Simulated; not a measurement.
# Y$_{3}$Mg: what symmetry allows forces and stress to be

```
Y Mg
1.0
     5.20062    0.03180   -0.03180
     0.03180    4.90387    0.18972
    -0.03180    0.18972    4.90387
Y Mg
3 1
Direct
  0.50141 0.50241 0.99051
  0.49859 0.99051 0.50241
  0.00000 0.49427 0.49427
  0.00000 0.01280 0.01280
```

All numbers below come from DFT PBE, scalar-relativistic, plane waves, PAW.

Plane waves to 420 eV, a k mesh through Γ of 8×8×8 on the computed 4-atom cell and Gaussian smearing (0.10 eV); no spin polarisation.

This distorted cell has space group C2, with 2 operations.

Question: Without a calculation: in which directions can each atom feel a force?

Answer: A force must be left unchanged by every operation that keeps its atom in place, so it lies in the space that those operations leave fixed. Atoms that the group maps onto each other feel forces of one size.
| atom | site symmetry | operations at the site | equivalent to atom | allowed force (Cartesian) |
| --- | --- | --- | --- | --- |
| Y1 | 1 | 1 | 1 | any direction |
| Y2 | 1 | 1 | 1 | any direction |
| Y3 | 2 | 2 | 3 | along (0.00, 0.71, 0.71) |
| Mg4 | 2 | 2 | 4 | along (0.00, 0.71, 0.71) |

That leaves 5 independent force components of 12, tied by 1 condition that the forces sum to zero, so 4 remain. A relaxation in this cell that keeps the symmetry moves the atoms in these directions alone.

Question: And the stress tensor?

Answer: It must be invariant under the point group, which leaves 4 independent components: yy = zz. Further linear relations between components hold in this frame.

Question: Do the computed values obey this?

Answer: Yes. Forces (eV/Å):
```
Y1  -0.030 -0.187  0.344
Y2   0.030  0.344 -0.187
Y3   0.000  0.025  0.025
Mg4  0.000 -0.182 -0.182
```

Stress (GPa, compression positive, xx yy zz yz xz xy): -2.68 -0.23 -0.23 -2.05 0.31 -0.31. The program imposes the same operations on density, forces and stress, so this confirms the analysis and is no independent test of the calculation.

The PBE single point behind this (4 atoms in its input) took 18 s of wall time on one thread (processor not recorded). The program was a development build.
